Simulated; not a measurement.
**Calculated quadrupolar parameters for Ca3MgSi2O8**

The cell is a diffraction structure from the COD whose atoms were relaxed with PBE, the cell held.

Space group C2/c (No. 15); a = 9.3440, b = 5.3080, c = 13.2900 Å, β = 92.07°.

| site | Wyckoff | site symmetry | x | y | z |
| --- | --- | --- | --- | --- | --- |
| Ca1 | 8f | 1 | 0.6751 | 0.9809 | 0.5880 |
| Ca5 | 4e | 2 | 0.5000 | 0.4208 | 0.7500 |
| Mg | 4a | -1 | 0.0000 | 0.0000 | 0.0000 |
| Si | 8f | 1 | 0.6512 | 0.9786 | 0.8624 |
| O13 | 8f | 1 | 0.5742 | 0.7029 | 0.8741 |
| O17 | 8f | 1 | 0.8043 | 0.9762 | 0.9276 |
| O21 | 8f | 1 | 0.5535 | 0.1836 | 0.9240 |
| O25 | 8f | 1 | 0.6676 | 0.0886 | 0.7500 |

One atom of each set is listed; the run and its k-mesh use a cell of 28 atoms with edges of 5.37, 5.37, 13.29 Å.

Computed with an electronic-structure code: DFT, r2SCAN, plane waves and PAW, scalar-relativistic, 500 eV cutoff, Γ-centred 5×5×2 k-points, Fermi–Dirac smearing 0.02 eV.

V_zz is the principal component of the electric field gradient with the largest magnitude, η = (V_xx − V_yy)/V_zz and C_Q = eQV_zz/h.

⁴³Ca: I = 7/2, Q = -40.80 mb; 25Mg: I = 5/2, Q = 199.4 mb; ¹⁷O: I = 5/2, Q = -25.58 mb. Q values from Pyykkö, Mol. Phys. 116, 1328 (2018).

**Question.** Give the quadrupolar parameters of the distinct sites.

**Answer.** 

```
site  atoms                                                               first shell  V_xx, V_yy, V_zz (10²¹ V/m²)     η  C_Q (MHz)
 Ca1      4                                    8 O at 2.23–2.82 Å; also 1 O at 3.00 Å             0.98, 3.14, -4.12  0.52       4.06
 Ca5      2                                    6 O at 2.32–2.66 Å; also 2 O at 3.05 Å            -1.24, -3.22, 4.46  0.45      -4.40
  Mg      2                                                        6 O at 2.03–2.13 Å            -0.15, -0.70, 0.85  0.65       4.08
  Si      4                                                        4 O at 1.62–1.66 Å             0.31, 1.93, -2.24  0.72          –
 O13      4  1 Si at 1.64 Å, 1 Mg at 2.13 Å, 1 Ca at 2.32 Å; also 2 Ca at 2.65–2.82 Å            -1.33, -2.92, 4.25  0.37      -2.63
 O17      4      1 Si at 1.65 Å, 1 Mg at 2.04 Å, angle 175°; also 4 Ca at 2.50–3.05 Å            -1.46, -2.61, 4.06  0.28      -2.51
 O21      4      1 Si at 1.66 Å, 1 Mg at 2.03 Å, angle 160°; also 4 Ca at 2.39–3.00 Å            -1.81, -2.26, 4.07  0.11      -2.52
 O25      4             1 Si at 1.62 Å, 2 Ca at 2.23–2.36 Å; also 2 Ca at 3.23–3.30 Å            -1.93, -2.32, 4.25  0.09      -2.63
```

At O13 and O25 V_zz points along its shortest bond, to Si (within 9°) in each case. At Ca1 V_zz points along its shortest bond, to O (within 7°). At O17 V_zz points along the shorter of its two bonds, to Si (within 10°).

Si has no stable isotope with a ground-state quadrupole moment in the table, so no C_Q is given.

The largest force is 0.4 eV/Å, so the atoms aren't at the calculated equilibrium and relaxing them would move these values.

The run behind this (28 atoms in its input) took 2 min (wall time) on one thread of Arm Neoverse V2. Command: `dft run input.yaml --threads 1 --pin off --max-ram 3072MiB --backend cpu --events-out ev --progress --plain --runs-dir out`. The host was shared, so the time is rough. The program was a development build.
